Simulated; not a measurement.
## ZnNi: energy along a strain

ZnNi, P4/mmm, a = 2.754 Å, c = 3.214 Å (as given, not relaxed at this level: -9.1 GPa). The structure is a COD entry; whether it is the stable form wasn't checked. The program: PBEsol, PAW, 420 eV, Γ-centred 18×18×14 mesh on 2 atoms, Gaussian smearing 0.15 eV; no spin polarisation. Cell vectors (Å): 2.754 0.000 0.000; 0.000 2.754 0.000; 0.000 0.000 3.214. The cell is strained by x per cent times the pattern (0 0 0 0 1 0) in the order xx yy zz yz xz xy (engineering shears), with fractional coordinates held. y is the free energy over the start, V0 = 12.190 Å³/atom. Symmetry makes y even in x. Points with a strain past 8.5 % were computed too (2) and aren't used here.

| x (%) | y (meV/atom) |
| --- | --- |
| -5.00 | 9.07 |
| 0.00 | 0.00 |
| 1.25 | 0.57 |
| 2.50 | 2.27 |
| 3.75 | 5.10 |
| 6.25 | 14.16 |
| 7.50 | ? |

**Question.** Fit y = c2 x² + c4 x⁴ to the other rows, get the stiffness along the pattern, and predict the missing energy.

**Answer.** Least squares on the rows shown. y = 0.36310 x² − 1.5240×10⁻⁵ x⁴. The clamped-ion stiffness p·C·p = 2 × 3.631 eV × 160.2 / 12.190 Å³ = 95 GPa, which is C55 in these axes (second derivative at the start, which stands under stress). At x = 7.50 the fit asked for gives 20.38 meV/atom. The run gave 20.38 meV/atom, the same to the digits shown.

Cost: 9 runs of about 3.1 core-minutes in all, on Arm Neoverse V2 (shared hosts).